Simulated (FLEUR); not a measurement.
# HgSe (F-43m) in FLEUR: settings compared, part 2 of 2

FLEUR MaX-R8.1 (later development tree).

### 3 Band structure, LDA (Moruzzi-Janak-Williams)

Changes to inp.xml since step 2:

```diff
@@ -6,6 +6,6 @@
    <calculationSetup>
-      <cutoffs Kmax="3.8" Gmax="11.8" GmaxXC="11.8" numbands="0"/>
+      <cutoffs Kmax="4.26" Gmax="13.2" GmaxXC="13.2" numbands="0"/>
       <scfLoop itmax="60" minDistance="0.00001" maxIterBroyd="15" imix="Anderson" alpha="0.05" precondParam="0.0" spinf="2.0" sdNocoIR="T"/>
       <coreElectrons ctail="T" frcor="F" kcrel="0" coretail_lmax="0"/>
-      <xcFunctional name="rpbe" relativisticCorrections="F"/>
+      <xcFunctional name="mjw" relativisticCorrections="F"/>
       <magnetism jspins="1"/>
```

File crystal.txt:

```
HgSe
&input cartesian=F /
0.0000000000  3.0390000000  3.0390000000
3.0390000000  0.0000000000  3.0390000000
3.0390000000  3.0390000000  0.0000000000
1.8897261246
1.0 1.0 1.0

2
80 0.0000000000  0.0000000000  0.0000000000
34 0.7500000000  0.7500000000  0.7500000000

&kpt div1=8 div2=8 div3=8 gamma=T /
```

Changes to inp.xml (bands) since step 2:

```diff
@@ -6,6 +6,6 @@
    <calculationSetup>
-      <cutoffs Kmax="3.8" Gmax="11.8" GmaxXC="11.8" numbands="0"/>
+      <cutoffs Kmax="4.26" Gmax="13.2" GmaxXC="13.2" numbands="0"/>
       <scfLoop itmax="60" minDistance="0.00001" maxIterBroyd="15" imix="Anderson" alpha="0.05" precondParam="0.0" spinf="2.0" sdNocoIR="T"/>
       <coreElectrons ctail="T" frcor="F" kcrel="0" coretail_lmax="0"/>
-      <xcFunctional name="rpbe" relativisticCorrections="F"/>
+      <xcFunctional name="mjw" relativisticCorrections="F"/>
       <magnetism jspins="1"/>
```

Potentials or basis: all-electron, FLAPW.

Command:

```console
$ inpgen -f crystal.txt -profile fastHighL
$ # inp.xml edited to the form shown
$ fleur_MPI
$ fleur_MPI   # second run, on inp.xml (bands)
```

Results (log left out):

```
Free energy                                           : -600764.2321 eV
Band gap along the path                               : none (metal or under the smearing width)
Valence electrons inside the program's atomic spheres : Hg 17.63; Se 14.18 (radii Hg 2.3, Se 2.3 bohr)
```

Levels at the corners of the path, in eV from the Fermi level:
| point | band 14 | band 15 | band 16 | band 17 | band 18 | band 19 | band 20 | band 21 | band 22 | band 23 |
| --- | --- | --- | --- | --- | --- | --- | --- | --- | --- | --- |
| Γ | -6.48 | -6.48 | -1.22 | -0.05 | -0.05 | -0.05 | 5.33 | 5.33 | 5.33 | 8.14 |
| X | -6.36 | -6.12 | -5.22 | -2.40 | -2.40 | 2.62 | 2.74 | 8.15 | 9.64 | 9.64 |
| W | -6.53 | -5.86 | -5.44 | -2.86 | -2.52 | 3.48 | 4.91 | 5.85 | 7.20 | 10.00 |
| K | -6.42 | -5.95 | -5.39 | -3.01 | -1.97 | 2.75 | 4.27 | 7.67 | 8.06 | 8.17 |
| Γ | -6.48 | -6.48 | -1.22 | -0.05 | -0.05 | -0.05 | 5.33 | 5.33 | 5.33 | 8.14 |
| L | -6.43 | -6.16 | -5.68 | -1.04 | -1.04 | 0.88 | 6.10 | 6.10 | 6.71 | 8.88 |
| U | -6.42 | -5.95 | -5.39 | -3.01 | -1.97 | 2.75 | 4.27 | 7.67 | 8.06 | 8.17 |
| W | -6.53 | -5.86 | -5.44 | -2.86 | -2.52 | 3.48 | 4.91 | 5.85 | 7.20 | 10.00 |
| L | -6.43 | -6.16 | -5.68 | -1.04 | -1.04 | 0.88 | 6.10 | 6.10 | 6.71 | 8.88 |
| K | -6.42 | -5.95 | -5.39 | -3.01 | -1.97 | 2.75 | 4.27 | 7.67 | 8.06 | 8.17 |
| U | -6.42 | -5.95 | -5.39 | -3.01 | -1.97 | 2.75 | 4.27 | 7.67 | 8.06 | 8.17 |
| X | -6.36 | -6.12 | -5.22 | -2.40 | -2.40 | 2.62 | 2.74 | 8.15 | 9.64 | 9.64 |

Core levels (eV from the Fermi level):
```tsv
atom	levels
1 Hg	1s1/2 -82979.4, 2s1/2 -14693.2, 2p1/2 -14099.4, 2p3/2 -12153.3, 3s1/2 -3483.4, 3p1/2 -3215.8, 3p3/2 -2784.8, 4s1/2 -762.5, 3d3/2 -2341.0, 3d5/2 -2248.6, 4p1/2 -647.9, 4p3/2 -543.6, 4d3/2 -356.1, 4d5/2 -336.6, 4f5/2 -95.0, 4f7/2 -90.8
2 Se	1s1/2 -12473.5, 2s1/2 -1598.1, 2p1/2 -1434.5, 2p3/2 -1392.8, 3s1/2 -206.8, 3p1/2 -150.9, 3p3/2 -145.0
```

Caveat: spin-orbit coupling is left out, which moves the levels of the heavy elements.

### 4 Equation of state, LDA (Moruzzi-Janak-Williams), 26.38 Å³/atom (volume scaled by 0.94)

Changes to inp.xml since step 3:

```diff
@@ -6,3 +6,3 @@
    <calculationSetup>
-      <cutoffs Kmax="4.26" Gmax="13.2" GmaxXC="13.2" numbands="0"/>
+      <cutoffs Kmax="4.39" Gmax="13.6" GmaxXC="13.6" numbands="0"/>
       <scfLoop itmax="60" minDistance="0.00001" maxIterBroyd="15" imix="Anderson" alpha="0.05" precondParam="0.0" spinf="2.0" sdNocoIR="T"/>
@@ -24,3 +24,3 @@
       <xi:include xmlns:xi="http://www.w3.org/2001/XInclude" href="sym.xml"> </xi:include>
-      <bulkLattice scale="1.0">
+      <bulkLattice scale="0.9795861087">
          <bravaisMatrix>
@@ -34,3 +34,3 @@
       <species name="Mercury (Hg)" element="Hg" atomicNumber="80">
-         <mtSphere radius="2.3" gridPoints="761" logIncrement="0.017"/>
+         <mtSphere radius="2.23" gridPoints="761" logIncrement="0.017"/>
          <atomicCutoffs lmax="9" lnonsphr="7"/>
@@ -48,3 +48,3 @@
       <species name="Selenium (Se)" element="Se" atomicNumber="34">
-         <mtSphere radius="2.3" gridPoints="761" logIncrement="0.016"/>
+         <mtSphere radius="2.23" gridPoints="761" logIncrement="0.016"/>
          <atomicCutoffs lmax="9" lnonsphr="7"/>
```

Command:

```console
$ inpgen -f crystal.txt -profile fastHighL
$ # inp.xml edited to the form shown
$ fleur_MPI
```

The run converged. Its results:

| Property | Result |
| --- | --- |
| Free energy | -600764.1962 eV |
| Band gap on the k mesh | none (metal or under the smearing width) |
| Valence electrons inside the program's atomic spheres | Hg 17.42; Se 14.01 (radii Hg 2.23, Se 2.23 bohr) |

### 5 Equation of state, LDA (Moruzzi-Janak-Williams), 26.94 Å³/atom (volume scaled by 0.96)

Changes to inp.xml since step 4:

```diff
@@ -24,3 +24,3 @@
       <xi:include xmlns:xi="http://www.w3.org/2001/XInclude" href="sym.xml"> </xi:include>
-      <bulkLattice scale="0.9795861087">
+      <bulkLattice scale="0.9864848297">
          <bravaisMatrix>
```

Command:

```console
$ inpgen -f crystal.txt -profile fastHighL
$ # inp.xml edited to the form shown
$ fleur_MPI
```

The run converged. Its results:

```
Free energy                                           : -600764.2172 eV
Band gap on the k mesh                                : none (metal or under the smearing width)
Valence electrons inside the program's atomic spheres : Hg 17.41; Se 14.00 (radii Hg 2.23, Se 2.23 bohr)
```

### 6 Equation of state, LDA (Moruzzi-Janak-Williams), 28.07 Å³/atom

Changes to inp.xml since step 5:

```diff
@@ -24,3 +24,3 @@
       <xi:include xmlns:xi="http://www.w3.org/2001/XInclude" href="sym.xml"> </xi:include>
-      <bulkLattice scale="0.9864848297">
+      <bulkLattice scale="1.0000000000">
          <bravaisMatrix>
```

Potentials or basis: all-electron, FLAPW.

Command:

```console
$ inpgen -f crystal.txt -profile fastHighL
$ # inp.xml edited to the form shown
$ fleur_MPI
```

Results (log left out):

```yaml
Free_energy: -600764.2305 eV
Band_gap_on_the_k_mesh: none (metal or under the smearing width)
Valence_electrons_inside_the_program's_atomic_spheres: Hg 17.40; Se 13.97 (radii Hg 2.23, Se 2.23 bohr)
```

### 7 Equation of state, LDA (Moruzzi-Janak-Williams), 29.19 Å³/atom (volume scaled by 1.04)

Changes to inp.xml since step 6:

```diff
@@ -24,3 +24,3 @@
       <xi:include xmlns:xi="http://www.w3.org/2001/XInclude" href="sym.xml"> </xi:include>
-      <bulkLattice scale="1.0000000000">
+      <bulkLattice scale="1.0131594038">
          <bravaisMatrix>
```

Command:

```console
$ inpgen -f crystal.txt -profile fastHighL
$ # inp.xml edited to the form shown
$ fleur_MPI
```

Hardware: 1 thread of Arm Neoverse V1, shared host.

It converged, with:

* Free energy: -600764.2116 eV
* Band gap on the k mesh: none (metal or under the smearing width)
* Valence electrons inside the program's atomic spheres: Hg 17.38; Se 13.94 (radii Hg 2.23, Se 2.23 bohr)

### 8 Equation of state, LDA (Moruzzi-Janak-Williams), 29.75 Å³/atom (volume scaled by 1.06)

Changes to inp.xml since step 7:

```diff
@@ -24,3 +24,3 @@
       <xi:include xmlns:xi="http://www.w3.org/2001/XInclude" href="sym.xml"> </xi:include>
-      <bulkLattice scale="1.0131594038">
+      <bulkLattice scale="1.0196128224">
          <bravaisMatrix>
```

Command:

```console
$ inpgen -f crystal.txt -profile fastHighL
$ # inp.xml edited to the form shown
$ fleur_MPI
```

The run converged. Its results:

- Free energy: -600764.1929 eV
- Band gap on the k mesh: none (metal or under the smearing width)
- Valence electrons inside the program's atomic spheres: Hg 17.38; Se 13.93 (radii Hg 2.23, Se 2.23 bohr)

### 9 Equation of state, LDA (Moruzzi-Janak-Williams)

Potentials or basis: all-electron, FLAPW.

No new run: the results of the series are fitted here.

Results:

```yaml
Equilibrium_volume: 27.92 Å³/atom
Bulk_modulus: 58 GPa
Pressure_derivative_of_the_bulk_modulus: "5.4 (rough: it moves with the points fitted)"
```

Energy against volume, from the lowest point:
| volume (Å³/atom) | energy (meV/atom) |
| --- | --- |
| 26.383 | 17.17 |
| 26.944 | 6.63 |
| 28.067 | 0.00 |
| 29.189 | 9.46 |
| 29.751 | 18.81 |

The run has no spin-orbit coupling, so splittings on Hg are missing.

### 10 Against experiment

Step 9. Measured bulk modulus of HgSe: 51.6 GPa (quoted in “The pseudo-binary mercury chalcogenide alloy HgSe0.7S0.3 at high pressure: a mechanism of the zinc blende/cinnabar reconstructive phase transition”, 2002, arxiv:cond-mat/0209548). This calculation gives 58 GPa (+12.1 %). The fit is for a static lattice scaled at fixed shape and fixed fractional positions.
